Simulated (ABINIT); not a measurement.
**SiC (Moissanite 3C) in ABINIT: the effect of functional**

SiC (Moissanite 3C):

```
CELL_PARAMETERS angstrom
0.00000 2.17900 2.17900
2.17900 0.00000 2.17900
2.17900 2.17900 0.00000
ATOMIC_POSITIONS crystal
Si 0.00000 0.00000 0.00000
C 0.75000 0.75000 0.75000
```

Alike in all runs:

| Item | Value |
| --- | --- |
| Program | ABINIT 10.8.3 (patched build) |
| Task | single point |
| Potentials or basis | JTH PAW PBE v2.0 |
| Cutoff | 626 eV |
| k mesh | 10 × 10 × 10 |
| Occupations | fermi-dirac, width 0.05 eV |
| Spin | no spin polarisation |

Problem. One run gave: gap on the mesh 1.37 eV; pressure 5.1 GPa. Which functional did it use?
A. PBEsol
B. LDA
C. SCAN
D. BLYP
E. revPBE

Solution. E.

```tsv
functional	gap on the mesh (eV)	pressure (GPa)
LDA	1.31	-4.2
PBEsol	1.24	-0.6
RPBE	1.38	5.8
BLYP	1.70	8.1
AM05	1.24	-1.1
r2SCAN	1.69	1.2
SCAN	1.67	1.2
revPBE	1.37	5.1
PW91	1.40	2.5
WC	1.28	-0.6
```

Caveats: the PAW data sets were made with another functional, which shifts forces and pressure a little.

A k mesh can miss the band edges.

Runs at the PBE level aren't shown here.

Cost: 10 timed runs behind this (inputs of 2 atoms) took 8 to 36 s of wall time each (median 11 s), on one thread of Arm Neoverse V2. For example: LDA single point, 8 s; RPBE single point, 9.2 s; PW91 single point, 12 s; r2SCAN single point, 36 s. This isn't a like-for-like benchmark. The hosts were shared with other jobs.
